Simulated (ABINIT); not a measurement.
# SiO2 (P3_221) in ABINIT: single point with PBE

Aim: the single point of SiO2 with PBE.

All numbers are computed with ABINIT 10.8.3 (patched build); they aren't measurements. Logs are shortened: lines on timing, memory, paths and dates and some standing lists are left out, and cuts for length are marked. The log counts tension as positive stress, the text compression.

## (1) The undisturbed crystal

It takes space group P3_221 (No. 154, trigonal). The conventional cell has a = 4.917 Å, b = 4.917 Å, c = 5.432 Å, α = 90.00°, β = 90.00°, γ = 120.00°. Around Si (site symmetry 2) lie 4 O at 1.61 to 1.62 Å. O (site symmetry 1) has 2 Si at 1.61 to 1.62 Å as nearest neighbours.

The cell comes from a database or a generator and needn't be the stable form of this composition.

## (2) Single point, PBE (atoms moved at random, drawn with an rms of 0.05 Å)

The input, run.abi:

```
# Pseudopotentials
pp_dirpath "./"
pseudos "Si.GGA_PBE-JTH.xml, O.GGA_PBE-JTH.xml"

# Structure
acell 9.2909477319 9.2909477319 10.2642841343
rprim
     1.0000000000     0.0000000000     0.0000000000
    -0.5000000000     0.8660254038     0.0000000000
     0.0000000000     0.0000000000     1.0000000000
ntypat 2
znucl 14 8
natom 9
typat 1 1 1 2 2 2 2 2 2
xred
     0.4627540000     0.0008120000     0.6583750000
     0.5402600000     0.5319190000     0.0086960000
    -0.0051430000     0.4616750000     0.3297460000
     0.7297350000     0.1458430000     0.4545920000
     0.8638790000     0.5840900000     0.1244800000
     0.4057170000     0.2579620000     0.7849780000
     0.2747730000     0.4172180000     0.2153150000
     0.5914970000     0.8676640000     0.8780690000
     0.1550020000     0.7424920000     0.5580960000
chkprim 0
chksymtnons 0
tolsym 1.0e-6

# Plane-wave basis
ecut 23.0
pawecutdg 45.0
pawxcdev 0
pawovlp 30

# k points
kptopt 1
ngkpt 6 6 5
nshiftk 1
shiftk 0.0 0.0 0.0

# Exchange and correlation
ixc 11

# Bands and occupations
nband 30
occopt 3
tsmear 0.05 eV

# SCF cycle
nstep 100
tolvrs 1.0e-9

# Output
iomode 3
prtwf 0
prtden 0
prteig 0
prtebands 0
```

Potentials or basis: JTH PAW PBE v2.0.

Launch:

```bash
abinit run.abi > log 2>&1
```

run.abo:

```text
.Version 10.8.3 of ABINIT
 Symmetries : space group P1 (#  1); Bravais aP (primitive triclinic)
================================================================================
 Values of the parameters that define the memory need of the present run
     intxc =       0    ionmov =       0      iscf =      17    lmnmax =       8
     lnmax =       4     mgfft =      48  mpssoang =       2    mqgrid =    3100
     natom =       9  nloc_mem =       2    nspden =       1   nspinor =       1
    nsppol =       1      nsym =       1    n1xccc =       1    ntypat =       2
    occopt =       3   xclevel =       2
       mpw =        4074          nfft =       97200          nkpt =          92
 PAW method is used; the additional fine FFT grid is defined by:
   mgfftf=        64    nfftf =    230400
================================================================================
================================================================================

--------------------------------------------------------------------------------
------------- Echo of variables that govern the present computation ------------
--------------------------------------------------------------------------------
 -outvars: echo values of preprocessed input variables --------
            acell      9.2909477319E+00  9.2909477319E+00  1.0264284134E+01 Bohr
              amu      2.80855000E+01  1.59994000E+01
          chkprim           0
      chksymtnons           0
             ecut      2.30000000E+01 Hartree
                       outvar_i_n : Printing only first  50 k-points.
              ixc          11
                       outvar_i_n : Printing only first  50 k-points.
         kptrlatt        6    0    0      0    6    0      0    0    5
          kptrlen      5.13214207E+01
            natom           9
            nband          30
            ngfft          45      45      48
          ngfftdg          60      60      64
             nkpt          92
            nstep         100
             nsym           1
           ntypat           2
                       prtocc : prtvol=0, do not print more k-points.
           occopt           3
        pawecutdg      4.50000000E+01 Hartree
          pawovlp      3.0000000000E+01
         pawxcdev           0
           prtden           0
        prtebands           0
           prteig           0
            prtwf           0
            rprim      1.0000000000E+00  0.0000000000E+00  0.0000000000E+00
                      -5.0000000000E-01  8.6602540380E-01  0.0000000000E+00
                       0.0000000000E+00  0.0000000000E+00  1.0000000000E+00
          spgroup           1
           tolsym      1.00000000E-06
           tolvrs      1.00000000E-09
           tsmear      1.83746611E-03 Hartree
            typat      1  1  1  2  2  2  2  2  2
           useylm           1
                       outvars : Printing only first  50 k-points.
           xangst      2.2731606676E+00  3.4573855336E-03  3.5760462716E+00
                       1.3486142639E+00  2.2648387385E+00  4.7233413143E-02
                      -1.1602117689E+00  1.9657493426E+00  1.7910566985E+00
                       3.2292615392E+00  6.2097965317E-01  2.4691733840E+00
                       2.8114549153E+00  2.4869757590E+00  6.7612871067E-01
                       1.3605885405E+00  1.0983671022E+00  4.2637063227E+00
                       3.2529913055E-01  1.7764574847E+00  1.1695103899E+00
                       7.7516908618E-01  3.6943952729E+00  4.7693417485E+00
                      -1.0631761258E+00  3.1614299256E+00  3.0313683235E+00
            xcart      4.2956511019E+00  6.5335117701E-03  6.7577480669E+00
                       2.5485116083E+00  4.2799249350E+00  8.9258214832E-02
                      -2.1924824912E+00  3.7147278897E+00  3.3846066361E+00
                       6.1024198981E+00  1.1734814742E+00  4.6660614532E+00
                       5.3128798053E+00  4.6997030663E+00  1.2776980890E+00
                       2.5711397115E+00  2.0756130089E+00  8.0572372312E+00
                       6.1472626573E-01  3.3570181203E+00  2.2100543384E+00
                       1.4648572742E+00  6.9813952666E+00  9.0127497055E+00
                      -2.0091117013E+00  5.9742367256E+00  5.7284559182E+00
             xred      4.6275400000E-01  8.1200000000E-04  6.5837500000E-01
                       5.4026000000E-01  5.3191900000E-01  8.6960000000E-03
                      -5.1430000000E-03  4.6167500000E-01  3.2974600000E-01
                       7.2973500000E-01  1.4584300000E-01  4.5459200000E-01
                       8.6387900000E-01  5.8409000000E-01  1.2448000000E-01
                       4.0571700000E-01  2.5796200000E-01  7.8497800000E-01
                       2.7477300000E-01  4.1721800000E-01  2.1531500000E-01
                       5.9149700000E-01  8.6766400000E-01  8.7806900000E-01
                       1.5500200000E-01  7.4249200000E-01  5.5809600000E-01
[... 182 lines left out ...]
    8      0.77516908617979     3.69439527289124     4.76934174849868
    9     -1.06317612578481     3.16142992559281     3.03136832352597

 cartesian forces (hartree/bohr) at end:
    1      0.04686813028936     0.02592658795019     0.05379355090815
    2     -0.02257102302362     0.01582637915840    -0.06376423691315
    3      0.03842913549403     0.02024727909864     0.05781221702600
    4      0.01592375163988     0.00808189103355    -0.02189345833799
    5     -0.02843723266209     0.01681612102014    -0.03110700429485
    6     -0.01398318752204     0.04762454102610     0.03295862533733
    7     -0.00787839015084    -0.00600037278678     0.01513749178192
    8      0.02468666890627    -0.03622517542031     0.02488686013725
    9     -0.05303785297096    -0.09229725107993    -0.06782404564465
 frms,max,avg= 3.8979926E-02 9.2297251E-02   5.882E-06 -1.292E-05  8.050E-06 h/b

 cartesian forces (eV/Angstrom) at end:
    1      2.41005615986299     1.33319875590979     2.76617560646590
    2     -1.16064866971717     0.81382513754119    -3.27888889534796
    3      1.97610559977105     1.04115695272840     2.97282372688322
    4      0.81883223185751     0.41558754634531    -1.12580689270990
    5     -1.46230129778156     0.86471971037400    -1.59958647492109
    6     -0.71904441278014     2.44895236383393     1.69480065717228
    7     -0.40512311021580    -0.30855157453403     0.77840112435991
    8      1.26943955512491    -1.86277341606825     1.27973380211960
    9     -2.72731605612179    -4.74611547613033    -3.48765265402196
 frms,max,avg= 2.0044284E+00 4.7461155E+00   3.025E-04 -6.643E-04  4.139E-04 e/A
 length scales=  9.290947731900  9.290947731900 10.264284134300 bohr
              =  4.916557804077  4.916557804077  5.431625246420 angstroms
 Fermi (or HOMO) energy (hartree) =   0.09293   Average Vxc (hartree)=  -0.33717
 Eigenvalues (hartree) for nkpt=  92  k points:
 kpt#   1, nband= 30, wtk=  0.00556, kpt=  0.0000  0.0000  0.0000 (reduced coord)
  -0.68153   -0.63561   -0.61363   -0.60748   -0.59701   -0.57131   -0.27886   -0.25309
  -0.17194   -0.16280   -0.15402   -0.13940   -0.08058   -0.06677   -0.06035   -0.05350
  -0.02203   -0.01539   -0.01289   -0.00508    0.00584    0.01138    0.02764    0.03920
   0.25211    0.36672    0.38049    0.38762    0.40044    0.43190
      occupation numbers for kpt#   1
   2.00000    2.00000    2.00000    2.00000    2.00000    2.00000    2.00000    2.00000
   2.00000    2.00000    2.00000    2.00000    2.00000    2.00000    2.00000    2.00000
   2.00000    2.00000    2.00000    2.00000    2.00000    2.00000    2.00000    2.00000
   0.00000    0.00000    0.00000    0.00000    0.00000    0.00000
 prteigrs : prtvol=0 or 1, do not print more k-points.

--- !EnergyTerms
iteration_state     : {dtset: 1, }
comment             : Components of total free energy in Hartree
kinetic             :  5.18665836548131E+01
hartree             :  3.91303614596725E+01
xc                  : -2.52923487085214E+01
Ewald energy        : -6.93942192314418E+01
psp_core            :  2.61156057965033E+00
local_psp           : -1.20088803847243E+02
PAW spherical_terms :  1.18712772377625E+01
internal            : -1.09295588855308E+02
'-kT*entropy'       : -1.22650081509848E-13
total_energy        : -1.09295588855308E+02
total_energy_eV     : -2.97408448332373E+03
...

--- !EnergyTermsDC
iteration_state     : {dtset: 1, }
comment             : '"Double-counting" decomposition of free energy'
band_energy         : -1.02187888343750E+01
Ewald energy        : -6.93942192314418E+01
psp_core            :  2.61156057965033E+00
xc_dc               : -3.57584920885351E+01
PAW spherical_terms :  3.46434814170160E+00
internal            : -1.09295591433000E+02
'-kT*entropy'       : -1.22650081509848E-13
total_energy_dc     : -1.09295591433000E+02
total_energy_dc_eV  : -2.97408455346630E+03
...

--- !EnergyTermsWithPAWCore
iteration_state     : {dtset: 1, }
comment             : 'Components of total free energy, including PAW core contributions'
Total energy        : -1.32211570274401E+03
Total energy DC     : -1.32211570532170E+03
Total energy (eV)   : -3.59766010492439E+04
Total energy DC (eV): -3.59766011193865E+04
...

 Cartesian components of stress tensor (hartree/bohr^3)
  sigma(1 1)= -3.29434491E-04  sigma(3 2)=  6.59291168E-05
  sigma(2 2)= -8.78961506E-05  sigma(3 1)= -4.14232312E-05
  sigma(3 3)= -1.24658055E-04  sigma(2 1)= -1.31964318E-04

-Cartesian components of stress tensor (GPa)         [Pressure=  5.3153E+00 GPa]
- sigma(1 1)= -9.69229736E+00  sigma(3 2)=  1.93970158E+00
- sigma(2 2)= -2.58599403E+00  sigma(3 1)= -1.21871354E+00
- sigma(3 3)= -3.66756661E+00  sigma(2 1)= -3.88252427E+00

== END DATASET(S) ==============================================================
================================================================================

 -outvars: echo values of variables after computation  --------
            acell      9.2909477319E+00  9.2909477319E+00  1.0264284134E+01 Bohr
           etotal     -1.0929559143E+02
            fcart      4.6868130289E-02  2.5926587950E-02  5.3793550908E-02
                      -2.2571023024E-02  1.5826379158E-02 -6.3764236913E-02
                       3.8429135494E-02  2.0247279099E-02  5.7812217026E-02
                       1.5923751640E-02  8.0818910335E-03 -2.1893458338E-02
                      -2.8437232662E-02  1.6816121020E-02 -3.1107004295E-02
                      -1.3983187522E-02  4.7624541026E-02  3.2958625337E-02
                      -7.8783901508E-03 -6.0003727868E-03  1.5137491782E-02
                       2.4686668906E-02 -3.6225175420E-02  2.4886860137E-02
                      -5.3037852971E-02 -9.2297251080E-02 -6.7824045645E-02
            rprim      1.0000000000E+00  0.0000000000E+00  0.0000000000E+00
                      -5.0000000000E-01  8.6602540380E-01  0.0000000000E+00
                       0.0000000000E+00  0.0000000000E+00  1.0000000000E+00
           strten     -3.2943449133E-04 -8.7896150559E-05 -1.2465805529E-04
                       6.5929116760E-05 -4.1423231229E-05 -1.3196431752E-04
           xangst      2.2731606676E+00  3.4573855336E-03  3.5760462716E+00
                       1.3486142639E+00  2.2648387385E+00  4.7233413143E-02
                      -1.1602117689E+00  1.9657493426E+00  1.7910566985E+00
                       3.2292615392E+00  6.2097965317E-01  2.4691733840E+00
                       2.8114549153E+00  2.4869757590E+00  6.7612871067E-01
                       1.3605885405E+00  1.0983671022E+00  4.2637063227E+00
                       3.2529913055E-01  1.7764574847E+00  1.1695103899E+00
                       7.7516908618E-01  3.6943952729E+00  4.7693417485E+00
                      -1.0631761258E+00  3.1614299256E+00  3.0313683235E+00
             xred      4.6275400000E-01  8.1200000000E-04  6.5837500000E-01
                       5.4026000000E-01  5.3191900000E-01  8.6960000000E-03
                      -5.1430000000E-03  4.6167500000E-01  3.2974600000E-01
                       7.2973500000E-01  1.4584300000E-01  4.5459200000E-01
                       8.6387900000E-01  5.8409000000E-01  1.2448000000E-01
                       4.0571700000E-01  2.5796200000E-01  7.8497800000E-01
                       2.7477300000E-01  4.1721800000E-01  2.1531500000E-01
                       5.9149700000E-01  8.6766400000E-01  8.7806900000E-01
                       1.5500200000E-01  7.4249200000E-01  5.5809600000E-01
 Calculation completed.
```

Run time: 13 min. Hardware: 1 thread of Arm Neoverse V1, shared host; peak memory 0.38 GiB.

Results:

- Free energy: -2974.0846 eV
- Pressure: 5.3 GPa
- Largest force: 6.491 eV/Å
- Band gap on the k mesh: 5.59 eV, indirect (least direct gap 5.79 eV)

Forces on the atoms (eV/Å):
```
Si   2.410  1.333  2.766
Si  -1.161  0.814 -3.279
Si   1.976  1.041  2.973
O    0.819  0.416 -1.126
O   -1.462  0.865 -1.600
O   -0.719  2.449  1.695
O   -0.405 -0.309  0.778
O    1.269 -1.863  1.280
O   -2.727 -4.746 -3.488
```

Caveat: an odd mesh through Γ misses points on the zone boundary, where band edges often lie; the atomic spheres overlap.
